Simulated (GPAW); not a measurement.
# CsCdF3 (Pm-3m) in GPAW: notebook

Aim: see how the results for CsCdF3 move with the level of theory and the settings. Levels: PBE, C09-vdW, LDA, TB-mBJ, RPBE. Tasks: band structure, equation of state, single point.

Program: GPAW 26.7.0. These are calculated values, not measurements. Logs are shortened: lines on timing, memory, paths and dates and some standing lists are left out, and cuts for length are marked. The log counts tension as positive stress, the text compression.

## Step 1: The structure

The structure is cubic, space group Pm-3m (No. 221). The conventional cell has a = 4.487 Å, b = 4.487 Å, c = 4.487 Å, α = 90.00°, β = 90.00°, γ = 90.00°. Cs (site symmetry m-3m) has 12 F at 3.17 Å as nearest neighbours. Cd (site symmetry m-3m) has 6 F at 2.24 Å as nearest neighbours. F (site symmetry 4/mmm) has 2 Cd at 2.24 Å as nearest neighbours.

The cell is a database's computed one.

## Step 2: Band structure, PBE

run.py

```python
from ase.dft.bandgap import bandgap
from ase.io import read, write
from ase.units import GPa
from gpaw import GPAW, PW, setup_paths

setup_paths.insert(0, '.')

atoms = read('CsCdF3.cif')

calc = GPAW(mode=PW(800),
            xc='PBE',
            kpts={'size': (5, 5, 5), 'gamma': True},
            occupations={'name': 'fermi-dirac', 'width': 0.05},
            nbands=36,
            convergence={'density': 1e-05, 'energy': 1e-05},
            maxiter=150,
            txt='gpaw.txt')
atoms.calc = calc
energy = atoms.get_potential_energy()
forces = atoms.get_forces()
stress = atoms.get_stress()
calc.write('gs.gpw')
write('result.traj', atoms)
print(f'Energy: {energy:.6f} eV')
print('Forces (eV/A):')
print(forces.round(4))
print('Stress (GPa):', (stress / GPa).round(3))
print('Fermi level:', round(calc.get_fermi_level(), 4), 'eV')
print(f'Gap: {bandgap(calc)[0]:.4f} eV, direct: {bandgap(calc, direct=True)[0]:.4f} eV')

path = atoms.cell.bandpath('GXMGRX,MR', npoints=80, eps=1e-4)
bs_calc = calc.fixed_density(kpts=path, symmetry='off', nbands=56,
                             convergence={'bands': 'CBM+6.0', 'eigenstates': 1e-6}, txt='bands.txt')
bs = bs_calc.band_structure()
bs.write('bs.json')
print(f'Gap on the path: {bandgap(bs_calc)[0]:.4f} eV')
```

CsCdF3.cif

```cif
data_CsCdF3
_cell_length_a 4.48681068
_cell_length_b 4.48681068
_cell_length_c 4.48681068
_cell_angle_alpha 90.00000000
_cell_angle_beta 90.00000000
_cell_angle_gamma 90.00000000
_space_group_name_H-M_alt 'P1'
_space_group_name_Hall 'P 1'
_space_group_IT_number 1
loop_
_space_group_symop_operation_xyz
'x,y,z'
loop_
_atom_site_label
_atom_site_type_symbol
_atom_site_symmetry_multiplicity
_atom_site_Wyckoff_symbol
_atom_site_fract_x
_atom_site_fract_y
_atom_site_fract_z
_atom_site_occupancy
Cs1 Cs 1 a 0.0000000000 0.0000000000 0.0000000000 1
Cd1 Cd 1 a 0.5000000000 0.5000000000 0.5000000000 1
F1 F 1 a 0.5000000000 0.5000000000 0.0000000000 1
F2 F 1 a 0.5000000000 0.0000000000 0.5000000000 1
F3 F 1 a 0.0000000000 0.5000000000 0.5000000000 1
```

Potentials or basis: PAW data sets generated in the run's folder for this functional, pw.

Run with:

```sh
$ gpaw-setup -f PBE Cd Cs F
$ OMP_NUM_THREADS=1 python run.py
```

gpaw.txt:

```text
__  _  _
 | _ |_)|_||  |
 |__||  | ||/\| - 26.7.0

Input parameters:
  mode=PW(ecut=800.0),
  convergence={'density': 1e-05, 'energy': 1e-05},
  kpts=MonkhorstPack(size=(5, 5, 5), gamma=True),
  maxiter=150,
  nbands=36,
  occupations=Occupations(name='fermi-dirac', width=0.05),
  xc=XC(name='PBE')

Diagonalizing LCAO Hamiltonian
Converting LCAO to pw mode
    .----------.
   /|          |
  / |          |
 *  |          |
 |  |          |
 |F |   Cd     |
 |  .-F--------.
 | /          /
 |/     F    /
 Cs---------*

Atoms  # Å, Bohr magnetons
|   | symbol |        x |        y |        z |    initial magnetic moments |
|---|--------|----------|----------|----------|-----------------------------|
| 0 |     Cs | 0.000000 | 0.000000 | 0.000000 | ( 0.0000,  0.0000,  0.0000) |
| 1 |     Cd | 2.243405 | 2.243405 | 2.243405 | ( 0.0000,  0.0000,  0.0000) |
| 2 |      F | 2.243405 | 2.243405 | 0.000000 | ( 0.0000,  0.0000,  0.0000) |
| 3 |      F | 2.243405 | 0.000000 | 2.243405 | ( 0.0000,  0.0000,  0.0000) |
| 4 |      F | 0.000000 | 2.243405 | 2.243405 | ( 0.0000,  0.0000,  0.0000) |

Unit cell  # Å
| periodic |        x |        y |        z |  lengths |    angles |
|----------|----------|----------|----------|----------|-----------|
|      yes | 4.486811 | 0.000000 | 0.000000 | 4.486811 | 90.000000 |
|      yes | 0.000000 | 4.486811 | 0.000000 | 4.486811 | 90.000000 |
|      yes | 0.000000 | 0.000000 | 4.486811 | 4.486811 | 90.000000 |

Number of symmetries: 48
Symmetry operations  # r_c * U_cc + t_c -> r_c
|    | kind |            matrix            |
|----|------|------------------------------|
|  0 |  E   |  1, 0, 0,  0, 1, 0,  0, 0, 1 |
|  1 |  σ   |  1, 0, 0,  0, 1, 0,  0, 0,-1 |
|  2 |  σ   |  1, 0, 0,  0, 0, 1,  0, 1, 0 |
|  3 |  C4  |  1, 0, 0,  0, 0, 1,  0,-1, 0 |
|  4 |  C4  |  1, 0, 0,  0, 0,-1,  0, 1, 0 |
|  5 |  σ   |  1, 0, 0,  0, 0,-1,  0,-1, 0 |
|  6 |  σ   |  1, 0, 0,  0,-1, 0,  0, 0, 1 |
|  7 |  C2  |  1, 0, 0,  0,-1, 0,  0, 0,-1 |
|  8 |  σ   |  0, 1, 0,  1, 0, 0,  0, 0, 1 |
|  9 |  C2  |  0, 1, 0,  1, 0, 0,  0, 0,-1 |
| 10 |  C3  |  0, 1, 0,  0, 0, 1,  1, 0, 0 |
| 11 |  S6  |  0, 1, 0,  0, 0, 1, -1, 0, 0 |
| 12 |  S6  |  0, 1, 0,  0, 0,-1,  1, 0, 0 |
| 13 |  C3  |  0, 1, 0,  0, 0,-1, -1, 0, 0 |
| 14 |  C4  |  0, 1, 0, -1, 0, 0,  0, 0, 1 |
| 15 |  S4  |  0, 1, 0, -1, 0, 0,  0, 0,-1 |
| 16 |  C3  |  0, 0, 1,  1, 0, 0,  0, 1, 0 |
| 17 |  S6  |  0, 0, 1,  1, 0, 0,  0,-1, 0 |
| 18 |  σ   |  0, 0, 1,  0, 1, 0,  1, 0, 0 |
| 19 |  C4  |  0, 0, 1,  0, 1, 0, -1, 0, 0 |
| 20 |  C2  |  0, 0, 1,  0,-1, 0,  1, 0, 0 |
| 21 |  S4  |  0, 0, 1,  0,-1, 0, -1, 0, 0 |
| 22 |  S6  |  0, 0, 1, -1, 0, 0,  0, 1, 0 |
| 23 |  C3  |  0, 0, 1, -1, 0, 0,  0,-1, 0 |
| 24 |  S6  |  0, 0,-1,  1, 0, 0,  0, 1, 0 |
| 25 |  C3  |  0, 0,-1,  1, 0, 0,  0,-1, 0 |
| 26 |  C4  |  0, 0,-1,  0, 1, 0,  1, 0, 0 |
| 27 |  σ   |  0, 0,-1,  0, 1, 0, -1, 0, 0 |
| 28 |  S4  |  0, 0,-1,  0,-1, 0,  1, 0, 0 |
| 29 |  C2  |  0, 0,-1,  0,-1, 0, -1, 0, 0 |
| 30 |  C3  |  0, 0,-1, -1, 0, 0,  0, 1, 0 |
| 31 |  S6  |  0, 0,-1, -1, 0, 0,  0,-1, 0 |
| 32 |  C4  |  0,-1, 0,  1, 0, 0,  0, 0, 1 |
| 33 |  S4  |  0,-1, 0,  1, 0, 0,  0, 0,-1 |
| 34 |  S6  |  0,-1, 0,  0, 0, 1,  1, 0, 0 |
| 35 |  C3  |  0,-1, 0,  0, 0, 1, -1, 0, 0 |
| 36 |  C3  |  0,-1, 0,  0, 0,-1,  1, 0, 0 |
| 37 |  S6  |  0,-1, 0,  0, 0,-1, -1, 0, 0 |
| 38 |  σ   |  0,-1, 0, -1, 0, 0,  0, 0, 1 |
| 39 |  C2  |  0,-1, 0, -1, 0, 0,  0, 0,-1 |
| 40 |  σ   | -1, 0, 0,  0, 1, 0,  0, 0, 1 |
| 41 |  C2  | -1, 0, 0,  0, 1, 0,  0, 0,-1 |
| 42 |  C2  | -1, 0, 0,  0, 0, 1,  0, 1, 0 |
| 43 |  S4  | -1, 0, 0,  0, 0, 1,  0,-1, 0 |
| 44 |  S4  | -1, 0, 0,  0, 0,-1,  0, 1, 0 |
| 45 |  C2  | -1, 0, 0,  0, 0,-1,  0,-1, 0 |
| 46 |  C2  | -1, 0, 0,  0,-1, 0,  0, 0, 1 |
| 47 |  i   | -1, 0, 0,  0,-1, 0,  0, 0,-1 |

BZ-sampling:
  Number of BZ points: 125
  Number of IBZ points: 10

  Monkhorst-Pack size: [5, 5, 5]
  Monkhorst-Pack shift: [0, 0, 0]

K-points  # in reciprocal-cell coordinates
|   |                                coordinates |     weight |
|---|--------------------------------------------|------------|
| 0 | (  0.00000000,   0.00000000,   0.00000000) | 0.00800000 |
| 1 | (  0.20000000,   0.00000000,   0.00000000) | 0.04800000 |
| 2 | (  0.20000000,   0.20000000,   0.00000000) | 0.09600000 |
| 3 | (  0.20000000,   0.20000000,   0.20000000) | 0.06400000 |
| 4 | (  0.40000000,   0.00000000,   0.00000000) | 0.04800000 |
| 5 | (  0.40000000,   0.20000000,   0.00000000) | 0.19200000 |
| 6 | (  0.40000000,   0.20000000,   0.20000000) | 0.19200000 |
| 7 | (  0.40000000,   0.40000000,   0.00000000) | 0.09600000 |
| 8 | (  0.40000000,   0.40000000,   0.20000000) | 0.19200000 |
| 9 | (  0.40000000,   0.40000000,   0.40000000) | 0.06400000 |

Plane wave coefficients: 4697
Cutoff: 800.0 eV

Spin-components: 1 (collinear spins)
Bands:           36
Projectors:      26
Spin-degeneracy: 2
Datatype:        complex128

Parallelization:
  kpt:    1
  domain: 1
  band:   1

Density:
  Valence electrons: 42.0
  Components: 1
  Grid points: [30 30 30]
  Charge: 0.0  # |e|

Potential:
  Grid points: [30 30 30]

species:
  Cs:
    name:    Caesium
    Z:       55.0
    valence: 9
    core:    46
    charge:  0.0  # [|e|]
    compensation charges:
      type: gauss
      rc: 0.33  # [Å]
      lmax: 2
    cutoffs:
      filter: 2.06  # [Å]
      core: 2.51  # [Å]
    projectors
    | kind |    occ | energy [eV] | rcut [Å] |
    |------|--------|-------------|----------|
    |   5s |  2.000 |     -26.706 |    1.164 |
    |   6s |  1.000 |      -2.085 |    1.164 |
    |   5p |  6.000 |     -13.523 |    1.058 |
    |    p |        |      13.689 |    1.058 |
    |    d |        |       0.000 |    1.058 |

    Using partial waves for Cs as LCAO basis

  Cd:
    name:    Cadmium
    Z:       48.0
    valence: 12
    core:    36
    charge:  0.0  # [|e|]
    compensation charges:
      type: gauss
      rc: 0.38  # [Å]
      lmax: 2
    cutoffs:
      filter: 2.12  # [Å]
      core: 2.62  # [Å]
    projectors
    | kind |    occ | energy [eV] | rcut [Å] |
    |------|--------|-------------|----------|
    |   5s |  2.000 |      -5.655 |    1.191 |
    |   5p |  0.000 |      -1.186 |    1.228 |
    |   4d | 10.000 |     -11.739 |    1.164 |
    |    s |        |      21.556 |    1.191 |
    |    p |        |      26.026 |    1.228 |
    |    d |        |      15.473 |    1.164 |

    Using partial waves for Cd as LCAO basis

  F:
    name:    Fluorine
    Z:       9.0
    valence: 7
    core:    2
    charge:  0.0  # [|e|]
    compensation charges:
      type: gauss
      rc: 0.20  # [Å]
      lmax: 2
    cutoffs:
      filter: 1.14  # [Å]
      core: 0.74  # [Å]
    projectors
    | kind |    occ | energy [eV] | rcut [Å] |
    |------|--------|-------------|----------|
    |   2s |  2.000 |     -29.898 |    0.635 |
    |   2p |  5.000 |     -11.110 |    0.635 |
    |    s |        |      -2.687 |    0.635 |
    |    p |        |      16.101 |    0.635 |
    |    d |        |       0.000 |    0.635 |

    Using partial waves for F as LCAO basis

Reference energy: -372115.440547  # eV

eigensolver:
  PPCG
  Converge bands: occupied
  niter=2

density mixing:
  MSR1-Mixer
  Pratt-step length: 0.05
  Maximum mixing coefficient: 0.75
  Old densities: 10
  SVD Regularization: 0.005
  Good broyden scale: 1.0
  Trust region scale: 1.0
  Backstep threshold: 4.0
  History deletion threshold: 6.0
  Fourier metric: weight=20.0, sigma=0.015

occupation numbers:
  Fermi-Dirac:
    width: 0.0500  # eV

poisson solver:
  ecut: 6400.0  # eV

xc functional:
  name: PBE with 2 nearest neighbor stencil

convergence criteria:
- Maximum integral of absolute [dens]ity change: 1e-05 electrons / valence electron
- Maximum [total energy] change in last 3 cyles: 1e-05 eV / valence electron
- Maximum integral of absolute [eigenst]ate change: 4e-08 eV^2 / valence electron
maximum number of iterations: 150

SCF iterations
|iter     | |      energy | eigst |  dens |
|---------|-|-------------|-------|-------|
|iter:   1| |  -21.303785 | -0.33 |       |
|iter:   2| |  -20.817553 | -1.95 | -1.12 |
|iter:   3| |  -19.374225 | -0.71 | -1.17 |
|iter:   4| |  -19.337748 | -3.01 | -1.57 |
|iter:   5| |  -19.332665 | -3.19 | -1.85 |
|iter:   6| |  -19.332956 | -4.79 | -2.82 |
|iter:   7| |  -19.333050c| -5.76 | -3.18 |
|iter:   8| |  -19.333052c| -7.06 | -4.04 |
|iter:   9| |  -19.333052c| -7.77c| -4.81 |
|iter:  10| |  -19.333052c| -8.01c| -5.21c|

Converged in 10 steps
Energy contributions relative to reference atoms: (reference = -372115.440547)

Energy contributions:
  Kinetic:          48.086048
  Coulomb:         -43.009404
  Zero:              0.157344
  External:          0.000000
  Xc:              -24.567040
  Entropy:          -0.000000
  Spinorbit:         0.000000
  ----------------------------
  Free energy:     -19.333052
  Extrapolated:    -19.333052

dipole moment: (-38.638354, -38.638354, -38.638354)  # |e|*Ang

Fermi level: 3.735
Eigenvalues  # (at kpt = [0.000, 0.000, 0.000])
| band index |      eig [eV] | occ [0-2] |
|------------|---------------|-----------|
|          0 |       -18.198 |     2.000 |
|        ... |               |           |
|         13 |        -0.328 |     2.000 |
|         14 |        -0.328 |     2.000 |
|         15 |         0.918 |     2.000 |
|         16 |         0.918 |     2.000 |
|         17 |         0.918 |     2.000 |
|         18 |         1.251 |     2.000 |
[... 8 lines left out ...]
|         27 |        12.677 |     0.000 |
|         28 |        14.881 |     0.000 |
|        ... |               |           |
|         35 |        21.291 |     0.000 |

Gap: 3.518 eV
Transition (v -> c):
  (s=0, k=7, n=20, [0.40, 0.40, 0.00]) -> (s=0, k=0, n=21, [0.00, 0.00, 0.00])
Direct/indirect transitions are different
Direct gap: 4.472 eV
Transition at: (s=0, k=0, n=20, [0.00, 0.00, 0.00])

Forces  # eV/Ang
|        x |        y |        z |
|----------|----------|----------|
| -0.00000 | -0.00000 |  0.00000 |  # Cs   0
|  0.00000 | -0.00000 |  0.00000 |  # Cd   1
| -0.00000 | -0.00000 |  0.00000 |  # F    2
| -0.00000 |  0.00000 | -0.00000 |  # F    3
|  0.00000 | -0.00000 | -0.00000 |  # F    4

Stress tensor  # eV/Ang^3
|         x |         y |         z |
|-----------|-----------|-----------|
| -0.009567 | -0.000000 |  0.000000 |
| -0.000000 | -0.009567 |  0.000000 |
|  0.000000 |  0.000000 | -0.009567 |

# Writing to gs.gpw (mode='')
```

It took 3.2 min on 1 thread of Arm Neoverse V2, shared host; peak memory 0.7 GiB.

Results:

- Free energy: -19.3331 eV
- Pressure: 1.5 GPa
- Band gap on the k mesh: 3.52 eV, indirect (least direct gap 4.47 eV)
- Band gap along the path: 3.31 eV, indirect (least direct gap 4.47 eV)

Levels at the corners of the path, in eV from the valence-band top:
```csv
point,band 19,band 20,band 21,band 22,band 23,band 24
Γ,-1.16,-1.16,-1.16,3.31,7.52,7.52
X,-1.51,-1.18,-1.18,5.73,7.53,8.35
M,-1.30,-1.11,0.00,6.47,9.01,9.67
Γ,-1.16,-1.16,-1.16,3.31,7.52,7.52
R,-1.06,0.00,0.00,7.18,7.18,7.18
X,-1.51,-1.18,-1.18,5.73,7.53,8.35
M,-1.30,-1.11,0.00,6.47,9.01,9.67
R,-1.06,0.00,0.00,7.18,7.18,7.18
```

Caveat: spin-orbit coupling is left out, which moves the levels of the heavy elements; the mesh misses the band edges, which the band path finds closer together.

## Step 3: Equation of state, C09-vdW

run.py

```python
from ase.eos import EquationOfState
from ase.io import Trajectory, read
from ase.units import GPa
from gpaw import GPAW, PW

atoms = read('CsCdF3.xyz')

traj = Trajectory('eos.traj', 'w')
volumes, energies = [], []
for x in [0.94, 0.96, 0.98, 1.0, 1.02, 1.04, 1.06]:
    a = atoms.copy()
    a.set_cell(atoms.cell * x**(1 / 3), scale_atoms=True)
    calc = GPAW(mode=PW(800),
                xc={'name': 'C09-vdW', 'backend': 'libvdwxc'},
                kpts={'size': (5, 5, 5), 'gamma': True},
                occupations={'name': 'fermi-dirac', 'width': 0.05},
                nbands=36,
                convergence={'density': 1e-05, 'energy': 1e-05},
                maxiter=150,
                txt=f'eos-{x:.2f}.txt')
    a.calc = calc
    energies.append(a.get_potential_energy(force_consistent=True))
    volumes.append(a.get_volume())
    calc.write(f'eos-{x:.2f}.gpw')
    traj.write(a)
    print(f'{x:.2f} {volumes[-1]:10.4f} A^3 {energies[-1]:14.6f} eV', flush=True)

v0, e0, B = EquationOfState(volumes, energies, eos='birchmurnaghan').fit()
print(f'V0 = {v0:.4f} A^3, E0 = {e0:.6f} eV, B0 = {B / GPa:.2f} GPa')
```

CsCdF3.xyz

```xyz
5
Lattice="4.4868106800 0.0000000000 0.0000000000 0.0000000000 4.4868106800 0.0000000000 0.0000000000 0.0000000000 4.4868106800" Properties=species:S:1:pos:R:3 pbc="T T T"
Cs     0.0000000000      0.0000000000      0.0000000000
Cd     2.2434053400      2.2434053400      2.2434053400
F      2.2434053400      2.2434053400      0.0000000000
F      2.2434053400      0.0000000000      2.2434053400
F      0.0000000000      2.2434053400      2.2434053400
```

Potentials or basis: GPAW PAW data sets (gpaw-data 1.2.1), pw.

Run with:

```sh
$ OMP_NUM_THREADS=1 python run.py
```

Run time: 2.9 min. Hardware: 1 thread of Arm Neoverse V2, shared host; peak memory 0.48 GiB.

It converged, with:

```yaml
Equilibrium_volume: 17.81 Å³/atom
Bulk_modulus: 65 GPa
Pressure_derivative_of_the_bulk_modulus: "4.6 (rough: it moves with the points fitted)"
```

Energy against volume, from the lowest point:
| volume (Å³/atom) | energy (meV/atom) |
| --- | --- |
| 16.981 | 8.35 |
| 17.343 | 2.52 |
| 17.704 | 0.00 |
| 18.065 | 0.55 |
| 18.427 | 3.97 |
| 18.788 | 9.72 |
| 19.149 | 17.65 |

Caveat: the PAW data sets were made with another functional, which shifts forces and pressure a little.

[end of part 1 of 2]
